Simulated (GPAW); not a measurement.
TiPd:

```
Pd Ti
1.0
     3.18000    0.00000    0.00000
     0.00000    3.18000    0.00000
     0.00000    0.00000    3.18000
Pd Ti
1 1
Direct
  0.00000 0.00000 0.00000
  0.50000 0.50000 0.50000
```

Base run:

| Item | Value |
| --- | --- |
| Program | GPAW 26.7.0 |
| Functional | PBE |
| Potentials or basis | GPAW PAW data sets (gpaw-data 1.2.1) |
| Cutoff | 450 eV |
| Basis | pw |
| k mesh | 7 × 7 × 7 |
| Occupations | fermi-dirac, width 0.05 eV |
| Spin | no spin polarisation |

Its results: band gap on the k mesh none (metal or under the smearing width); pressure -1.1 GPa.

**Question.** The run is repeated on the same cell with these changes: functional from PBE to r2SCAN; cutoff from 450 eV to 500 eV. What comes out?

**Answer.** Band gap on the k mesh none (metal or under the smearing width); pressure -3.3 GPa.

Caveats: the cutoff is short for stress and forces, so pressures can be off by a GPa or more; the PAW data sets were made with another functional, which shifts forces and pressure a little (some runs).

Wall-clock times with 2 atoms in the input: PBE single point, 7.1 s on one thread of Arm Neoverse V2; r2SCAN single point, 45 s on one thread of Intel Xeon Platinum 8259CL (Skylake/Cascade Lake). This isn't a like-for-like benchmark. The hosts were shared with other jobs, which can slow a run.
